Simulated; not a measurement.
**How far is PAW off for MgSe?**

```
CELL_PARAMETERS angstrom
0.00000 2.73372 2.73372
2.73372 0.00000 2.73372
2.73372 2.73372 0.00000
ATOMIC_POSITIONS crystal
Mg 0.00000 0.00000 0.00000
Se 0.50000 0.50000 0.50000
```

Atoms are numbered in the order listed.

Structure from Materials Project entry mp-10760 (possibly hypothetical), not relaxed further.

Methods: DFT, r2SCAN, PAW with the program's default frozen-core files, scalar-relativistic; DFT, r2SCAN, all-electron PAW with datasets made for the crystal, scalar-relativistic; DFT, r2SCAN, all-electron LAPW, scalar-relativistic.

For PAW: a Γ-centred 10×10×10 k mesh, Fermi–Dirac smearing of 0.01 eV, cutoff 500 eV, no spin polarisation; the PAW files were made with PBE, and the program remakes their frozen cores for this functional. The crystal-made all-electron datasets (AE datasets) take a cutoff of 180 eV at this cell. LAPW targets a basis error of 1 meV/atom. The runs share mesh, smearing and spin set-up. Plane-wave (PAW) pressures include the program's estimate of the Pulay term.

Stress and pressure are positive in compression.

Levels count from the top of the valence band.

```tsv
quantity	PAW	AE datasets	LAPW
pressure (GPa)	0.17	0.16	0.15
band gap (eV)	2.482	2.483	2.483
highest filled level at X (eV)	-1.796	-1.796	-1.796
lowest empty level at X (eV)	2.482	2.483	2.483
highest filled level at U (eV)	-1.447	-1.446	-1.446
lowest empty level at U (eV)	3.699	3.700	3.700
```

Run times: 3 timed runs behind this (inputs of 2 atoms) needed 12 to 18 s of wall time each, on one thread (processor not recorded). The program was a development build.
